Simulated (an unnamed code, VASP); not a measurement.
## Two plane-wave programs on BeTe

```
CELL_PARAMETERS angstrom
0.00000 2.83187 2.83187
2.83187 0.00000 2.83187
2.83187 2.83187 0.00000
ATOMIC_POSITIONS crystal
Be 0.00000 0.00000 0.00000
Te 0.25000 0.25000 0.25000
```

Alike in both runs: functional PBE; k mesh 8 × 8 × 8; occupations gaussian, width 0.02 eV; no spin polarisation.

The unnamed code relaxed the structure, and its values are those at the end. VASP's run is a single point on that final structure, the one shown.

```csv
,VASP,unnamed code
version,VASP 6.6.1,unnamed code
potentials or method,"VASP PAW PBE potentials, release 64 (Be, Te)","scalar-relativistic, plane waves, PAW"
plane-wave cutoff (eV),520,420
valence electrons in the cell,8,18
```

|  | VASP | unnamed code | unnamed code less VASP |
| --- | --- | --- | --- |
| gap on the k mesh at the Fermi level (eV) | 2.01 | 2.03 | +0.014 |
| least direct gap on the mesh (eV) | 3.62 | 3.64 | +0.018 |
| pressure (GPa) | 0.1 | 0.0 | -0.14 |

The two sets of potentials don't hold the same shells in valence.

Caveats: spin-orbit coupling is left out, which moves the levels of the heavy elements. A k mesh can miss the band edges. PBE gaps usually lie below the measured ones, often by a third to a half.
